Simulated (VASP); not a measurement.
Wanted: the native input for a VASP 6.6.1 run.

| Item | Value |
| --- | --- |
| Task | single point |
| Functional | PBE |
| Potentials or basis | VASP PAW PBE potentials, release 64 (Y_sv, N) |
| Cutoff | 520 eV |
| k mesh | 14 × 14 × 14 |
| Occupations | gaussian, width 0.03 eV |
| Spin | no spin polarisation |
| Dipole correction | no |
| Further INCAR settings | ALGO = Fast; EDIFF = 1e-06; NBANDS = 15 |

The structure of YN lies in POSCAR:

```
YN
1.0
    0.9534836136      2.9966627857      2.9966627857
    2.9966627857      0.9534836136      2.9966627857
    2.9966627857      2.9966627857      0.9534836136
Y N
1 1
Direct
    0.0000000000      0.0000000000      0.0000000000
    0.5000000000      0.5000000000      0.5000000000
```

These files were run (other wordings do the same):

INCAR

```
SYSTEM = YN
ALGO     = Fast           ! electronic algorithm
EDIFF    = 1E-6           ! SCF threshold, eV
ENCUT    = 520            ! plane-wave cutoff, eV
GGA      = PE             ! functional
ISIF     = 2              ! what is computed and relaxed
ISMEAR   = 0              ! smearing method
LASPH    = .TRUE.         ! aspherical terms in the spheres
LCHARG   = .FALSE.        ! write CHGCAR
LREAL    = .FALSE.        ! projectors in reciprocal space
LWAVE    = .FALSE.        ! write WAVECAR
NBANDS   = 15             ! bands
NELM     = 60             ! most SCF steps
PREC     = Accurate       ! precision mode
SIGMA    = 0.03           ! smearing width, eV
```

KPOINTS

```
k-points
0
G
  14 14 14
  0 0 0
```

Potentials or basis: VASP PAW PBE potentials, release 64 (Y_sv, N).

Command:

```sh
$ cat potpaw_PBE.64/Y_sv/POTCAR potpaw_PBE.64/N/POTCAR > POTCAR
$ mpirun -np 1 vasp_std > vasp.out
```

It gave:

* Pressure: 2.7 GPa
* Band gap on the k mesh: none (metal or under the smearing width)

Wall time 2.3 min on 1 thread of AMD EPYC 9R45 (Zen 5), on a shared host, peak memory 0.28 GiB.
